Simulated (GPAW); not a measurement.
A run of GPAW 26.7.0 is set up as follows.

run.py

```python
from ase.dft.bandgap import bandgap
from ase.io import read, write
from ase.units import GPa
from gpaw import GPAW, PW

atoms = read('GaAs.xyz')

calc = GPAW(mode=PW(600),
            xc='PBE',
            kpts={'size': (8, 8, 4), 'gamma': True},
            occupations={'name': 'methfessel-paxton', 'order': 0, 'width': 0.03},
            nbands=18,
            convergence={'density': 1e-05, 'energy': 1e-05},
            maxiter=150,
            txt='gpaw.txt')
atoms.calc = calc
energy = atoms.get_potential_energy()
forces = atoms.get_forces()
stress = atoms.get_stress()
calc.write('gs.gpw')
write('result.traj', atoms)
print(f'Energy: {energy:.6f} eV')
print('Forces (eV/A):')
print(forces.round(4))
print('Stress (GPa):', (stress / GPa).round(3))
print('Fermi level:', round(calc.get_fermi_level(), 4), 'eV')
print(f'Gap: {bandgap(calc)[0]:.4f} eV, direct: {bandgap(calc, direct=True)[0]:.4f} eV')
```

GaAs.xyz

```xyz
4
Lattice="3.9935904432 0.0000000000 0.0000000000 -1.9967952216 3.4585507761 0.0000000000 0.0000000000 0.0000000000 6.5861091900" Properties=species:S:1:pos:R:3 pbc="T T T"
As     1.9967952218      1.1528502586      5.7563641512
As    -0.0000000002      2.3057005175      2.4633095562
Ga     1.9967952218      1.1528502586      3.2929498759
Ga    -0.0000000002      2.3057005175      6.5860044709
```

Potentials or basis: GPAW PAW data sets (gpaw-data 1.2.1), pw.

Command:

```console
$ OMP_NUM_THREADS=1 python run.py
```

(1) Predict the largest force.

(2) Estimate the pressure.

Answers

(1) 0.021 eV/Å.

(2) 3.8 GPa.

The PBE single point behind this (4 atoms in its input) took 28 s (wall time) on one thread of Arm Neoverse V2. The host was shared with other jobs, which can slow a run.
